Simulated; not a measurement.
Crystal: CuO (Tenorite).

```
Cu O
1.0
     2.34185   -1.71130    0.00000
     2.34185    1.71130    0.00000
    -0.85003    0.00000    5.05787
Cu O
2 2
Direct
  0.50000 0.00000 0.50000
  0.00000 0.50000 0.00000
  0.41840 0.58160 0.75000
  0.58160 0.41840 0.25000
```

| Item | Value |
| --- | --- |
| Program | unnamed code |
| Task | relaxation of cell and atoms |
| Functional | PBE |
| Dispersion | D3(BJ) |
| Potentials or basis | built-in PAW |
| Cutoff | 420 eV (not typed: the program's choice for these potentials) |
| k mesh | 10 × 10 × 5 |
| Occupations | fermi-dirac, width 0.05 eV |
| Spin | no spin polarisation |

At the start: volume 10.13 Å³/atom.

Question: Where does the relaxation end?

Answer: It ends after 22 steps and the volume is 10.90 Å³/atom (+7.5 %); space group P4_2/mmc (No. 131, to 0.05 Å).

The path:
```tsv
step	energy change (eV)	largest force (eV/Å)	volume (Å³)
1	0.0000	0.2638	40.54
2	-0.0163	0.2335	41.10
3	-0.0451	0.0570	41.81
4	-0.0498	0.0130	42.68
5	-0.0578	0.0008	42.48
6	-0.0577	0.0006	42.53
7	-0.0871	0.0011	42.53
8	-0.0991	0.0104	42.95
9	-0.1010	0.0366	43.49
10	-0.1026	0.0013	43.33
11	-0.1025	0.0003	43.34
12	-0.1139	0.0019	43.34
13	-0.1172	0.0017	43.50
14	-0.1174	0.0002	43.55
15	-0.1174	0.0004	43.54
16	-0.1174	0.0000	43.55
17	-0.1199	0.0005	43.55
18	-0.1204	0.0003	43.58
19	-0.1204	0.0000	43.59
20	-0.1209	0.0001	43.59
21	-0.1210	0.0005	43.59
22	-0.1210	0.0005	43.59
```

Final structure:
```cif
data_structure
_symmetry_space_group_name_H-M 'P 1'
_symmetry_Int_Tables_number 1
_cell_length_a 2.9118
_cell_length_b 2.9118
_cell_length_c 5.1415
_cell_angle_alpha 90.012
_cell_angle_beta 90.012
_cell_angle_gamma 89.653
_cell_volume 43.59
loop_
_atom_site_label
_atom_site_type_symbol
_atom_site_fract_x
_atom_site_fract_y
_atom_site_fract_z
_atom_site_occupancy
Cu1 Cu 0.50000 0.00000 0.50000 1
Cu2 Cu 0.00000 0.50000 0.00000 1
O1 O 0.49994 0.50006 0.75000 1
O2 O 0.50006 0.49994 0.25000 1
```

Caveat: the plane-wave basis is chosen anew once the cell has moved, so the energies of steps on either side of that aren't comparable; the pressure holds a Pulay correction of +0.7 GPa for the finite cutoff; the run has no spin polarisation; pairwise dispersion overbinds metals, which lowers pressure and volume.

The PBE+D3(BJ) cell relaxation behind this (4 atoms in its input) needed 3.2 min of wall time on 2 threads of Intel Xeon at 2.5 GHz (Skylake/Cascade Lake), with a peak memory of 0.48 GiB. The command was `dft run input.yaml --threads 2 --pin off --max-ram 5632MiB --backend cpu --events-out ev --progress --plain --runs-dir out`. The host was shared with other jobs. The program was a development build.
